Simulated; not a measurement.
## Straining ZrIr

All numbers below come from DFT PBE, scalar-relativistic, plane waves, PAW. Settings: 420 eV cutoff, 12×12×12 k-mesh, Gaussian smearing of 0.10 eV, no spin polarisation.

Starting point, cell and atoms relaxed:

```
CELL_PARAMETERS angstrom
3.30450 0.00000 0.00000
0.00000 3.30450 0.00000
0.00000 0.00000 3.30450
ATOMIC_POSITIONS crystal
Zr 0.50000 0.50000 0.50000
Ir 0.00000 0.00000 0.00000
```

Deformation: uniaxial strain along c, with the lengths of a and b and the atoms relaxed and the angles held, all within the symmetry that the strain leaves. Energies are extrapolated to zero smearing. Stress is positive in compression, on the Cartesian axes of the cell above. The reference was relaxed within its own symmetry and isn't a minimum along this strain.

Spin–orbit coupling is left out, which can shift energies with elements as heavy as these.

| strain (%) | ΔE (meV/atom) | a (Å) | b (Å) | c (Å) | σxx (GPa) | σyy (GPa) | σzz (GPa) |
| --- | --- | --- | --- | --- | --- | --- | --- |
| -6.0 | -13.9 | 3.411 | 3.411 | 3.106 | -0.01 | -0.01 | -1.56 |
| -4.0 | -4.8 | 3.385 | 3.385 | 3.172 | -0.01 | -0.01 | -4.49 |
| -2.0 | -0.3 | 3.339 | 3.339 | 3.238 | -0.01 | -0.01 | -0.10 |
| +0.0 | 0.0 | 3.304 | 3.304 | 3.304 | 0.01 | 0.01 | 0.01 |
| +2.0 | -2.3 | 3.268 | 3.268 | 3.371 | 0.01 | 0.01 | 1.48 |
| +4.0 | -4.9 | 3.238 | 3.238 | 3.437 | 0.01 | 0.01 | 0.35 |
| +6.0 | -3.8 | 3.206 | 3.206 | 3.503 | 0.01 | 0.01 | -0.31 |

Wall-clock times with 2 atoms in the input, where recorded: PBE single point, 2.1 s; PBE cell relaxation (6 runs), 29 to 32 s each. They ran on one thread (processor not recorded). The times give a sense of scale, and aren't a controlled comparison. The program was a development build.
